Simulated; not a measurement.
## SbAs: strain energy, fitted

SbAs, R-3m, a = 4.099 Å, c = 10.076 Å. The structure is a COD entry; whether it is the stable form wasn't checked. The program: r2SCAN, PAW, 500 eV, Γ-centred 12×12×4 mesh on 6 atoms, Gaussian smearing 0.10 eV; no spin polarisation. Series: biaxial strain in the a-b plane, c and atoms relaxed; x is the strain in per cent. y is the free energy over the unstrained cell, V0 = 24.438 Å³/atom.

```
x (%) y (meV/atom)
 -6.0             ?
 -4.0         23.68
 -2.0          6.48
  0.0          0.00
  2.0          5.07
  4.0         22.52
```

Question: Fit y = c2 x² + c3 x³ to the other rows, turn c2 into a modulus, and predict the missing energy.

Answer: Least squares on the rows shown. y = 1.4438 x² − 0.010279 x³. In eV per unit strain² c2 is 14.44; M is the biaxial modulus (E = M V0 ε²): 14.44 × 160.2 / (24.438) = 95 GPa. At x = -6.0 the fit asked for gives 54.20 meV/atom. The run gave 54.92 meV/atom, so the fit is 0.72 meV/atom too low, within twice the rms miss on the fitted rows (0.44 meV/atom). The form still works here, 25 % of the fitted range beyond its end.

Wall time of the runs with 6 atoms in the input, where recorded: r2SCAN single point, 74 s; r2SCAN cell relaxation (5 runs), 3.5 to 4.3 min each. They ran on one thread of Arm Neoverse V2. This isn't a like-for-like benchmark. The hosts were shared, so the times are rough. The program was a development build.
